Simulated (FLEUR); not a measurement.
Crystal: NiO2.

```
Ni O
1.0
     2.79878    0.00000    0.00000
    -1.39939    2.42382    0.00000
     0.00000    0.00000    4.61827
Ni O
1 2
Direct
  0.00000 0.00000 0.50000
  0.33333 0.66667 0.29396
  0.66667 0.33333 0.70604
```

The cell comes from a database or a generator and needn't be the stable form of this composition.

Base run:

| Quantity | Value |
| --- | --- |
| Program | FLEUR MaX-R8.1 (later development tree) |
| Functional | PBEsol |
| Potentials or basis | all-electron |
| Basis | FLAPW |
| Kmax | 5.33 1/bohr |
| k mesh | 9 × 9 × 5 |
| Occupations | fermi-dirac, width 0.05 eV |
| Spin | collinear spin, ferromagnetic start |
| Starting moments | [1.0, 0.0, 0.0] μB |
| Hubbard terms | Ni d U = 2 eV |

Its results: band gap on the k mesh 1.41 eV, indirect (least direct gap 1.51 eV); net moment 0.00 μB per cell.

Q: The run is repeated on the same cell with these changes: hubbard terms from Ni d U = 2 eV to Ni d U = 4 eV. What comes out?

A: Band gap on the k mesh 1.56 eV, indirect (least direct gap 1.65 eV); net moment 0.00 μB per cell.

Caveats: an odd mesh through Γ misses points on the zone boundary, where band edges often lie.

Run times: of two timed runs behind this (PBEsol+U single point; inputs of 3 atoms), the shorter took 4 min of wall time and the longer 4.1 min, on one thread of Arm Neoverse V2. Launch command: `inpgen -f crystal.txt -profile fastHighL; fleur_MPI`. The hosts were shared with other jobs.
